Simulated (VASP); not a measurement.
Wanted: the native input for a VASP 6.6.1 run.

```
Task                   : single point
Functional             : PBEsol
Potentials or basis    : VASP PAW PBE potentials, release 64 (Mg, Te)
Cutoff                 : 520 eV
k mesh                 : 10 × 10 × 10
Occupations            : gaussian, width 0.05 eV
Spin                   : no spin polarisation
Dipole correction      : no
Further INCAR settings : ALGO = Fast; EDIFF = 1e-07; NBANDS = 11
```

The structure of MgTe lies in POSCAR:

```
MgTe
1.0
    0.0000000000      2.9723952200      2.9723952200
    2.9723952200      0.0000000000      2.9723952200
    2.9723952200      2.9723952200      0.0000000000
Mg Te
1 1
Direct
   -0.0416309668      0.0416309668      0.0000000000
    0.5000000000      0.5000000000      0.5000000000
```

The cell comes from a database or a generator and needn't be the stable form of this composition.

The cell isn't the ideal one: all Mg atoms moved +0.175 Å, as atom 1 along Cartesian [1 -1 0].

One way to write it, as run:

INCAR

```
ALGO     = Fast           # electronic algorithm
EDIFF    = 1E-7           # SCF threshold, eV
ENCUT    = 520            # plane-wave cutoff, eV
GGA      = PS             # functional
ISIF     = 2              # what is computed and relaxed
ISMEAR   = 0              # smearing method
LASPH    = True           # aspherical terms in the spheres
LCHARG   = False          # write CHGCAR
LREAL    = False          # projectors in reciprocal space
LWAVE    = False          # write WAVECAR
NBANDS   = 11             # bands
NELM     = 100            # most SCF steps
PREC     = Accurate       # precision mode
SIGMA    = 0.05           # smearing width, eV
```

KPOINTS

```
k-points
0
Gamma
  10 10 10
```

Potentials or basis: VASP PAW PBE potentials, release 64 (Mg, Te).

The run is started by

```sh
$ cat potpaw_PBE.64/Mg/POTCAR potpaw_PBE.64/Te/POTCAR > POTCAR
$ mpirun -np 1 vasp_std > vasp.out
```

Results of the run:

```
Pressure               : -0.4 GPa
Largest force          : 0.300 eV/Å
Band gap on the k mesh : 0.44 eV, indirect (least direct gap 2.12 eV)
```

Caveat: the PAW data sets were made with another functional, which shifts forces and pressure a little; spin-orbit coupling is left out, which moves the levels of the heavy elements.

Run time: 34 s on 1 thread of Intel(R) Xeon(R) 6975P-C (Granite Rapids) (shared host), peak memory 0.25 GiB.
